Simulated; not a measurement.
**TaSe2: equation of state with LDA**

The system is TaSe2.

```
Ta Se
1.0
     3.50985    0.00000    0.00000
    -1.75492    3.03962    0.00000
     0.00000    0.00000    6.59960
Ta Se
1 2
Direct
  0.00000 0.00000 0.00000
  0.33333 0.66667 0.24661
  0.66667 0.33333 0.75339
```

The cell is a database's computed one.

| Quantity | Value |
| --- | --- |
| Program | unnamed code |
| Task | equation of state |
| Functional | LDA |
| Potentials or basis | all-electron LAPW, scalar-relativistic |
| Basis error allowed | 0.002 eV/atom |
| k mesh | 9 × 9 × 4 |
| Occupations | fermi-dirac, width 0.05 eV |
| Spin | no spin polarisation |

```
Equilibrium volume                        : 22.35 Å³/atom
Bulk modulus at fixed shape and positions : 112 GPa
Pressure derivative of the bulk modulus   : 4.1
```

Energy against volume, from the lowest point:
```tsv
volume (Å³/atom)	energy (meV/atom)
22.061	0.88
22.531	0.00
23.000	5.79
23.469	17.56
23.939	34.61
24.408	56.58
24.878	82.86
```

All runs of the series together: 2.2 min on 2 threads of Arm Neoverse V2, with other jobs on the host.

Caveat: the cell was scaled at fixed shape and fractional positions, which overstates the stiffness of a crystal with free parameters, most of all of layers and chains. The run has no spin-orbit coupling, so splittings on Ta are missing.
